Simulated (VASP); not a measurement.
Input of a VASP 6.6.1 run:

INCAR

```
SYSTEM = TiNi
ALGO = Normal
EDIFF = 1E-6
ENCUT = 520
GGA = PE
ISIF = 2
ISMEAR = -1
LASPH = .True.
LCHARG = .False.
LDAU = .True.
LDAUJ = 0 0
LDAUL = 2 2
LDAUPRINT = 1
LDAUTYPE = 2
LDAUU = 4 6
LMAXMIX = 4
LNONCOLLINEAR = .True.
LORBIT = 11
LREAL = .False.
LWAVE = .False.
MAGMOM = -0.565 0.204 0.249 0 0 0
NBANDS = 34
NELM = 100
PREC = Accurate
SIGMA = 0.05
```

File KPOINTS:

```
k-points
0
Gamma
  7 7 7
  0 0 0
```

File POSCAR:

```
TiNi
1.0
    2.9880661300      0.0000000000      0.0000000000
    0.0000000000      2.9880661300      0.0000000000
    0.0000000000      0.0000000000      2.9880661300
Ni Ti
1 1
Direct
    0.0000000000      0.0000000000      0.0000000000
    0.5000000000      0.5000000000      0.5000000000
```

Potentials or basis: VASP PAW PBE potentials, release 64 (Ni, Ti_sv).

Launch:

```console
$ cat potpaw_PBE.64/Ni/POTCAR potpaw_PBE.64/Ti_sv/POTCAR > POTCAR
$ mpirun -np 1 vasp_ncl > vasp.out
```

Problem. Predict the band gap on the k mesh.

Solution. None (metal or under the smearing width).

Problem. What does it give for the net moment?

Solution. 0.30 μB per cell.

Moments on the atoms (μB; x, y, z):
```
Ni   0.03 -0.01 -0.01
Ti  -0.23  0.08  0.10
```

Caveat: the U is typed as a test and isn't derived for this compound. The state reached can hang on the start; a lower one may exist.

Timing: the PBE+U single point behind this (2 atoms in its input) took 3.9 min on one MPI rank of Intel Xeon Platinum 8488C (Sapphire Rapids). The host was shared with other jobs, which can slow a run.
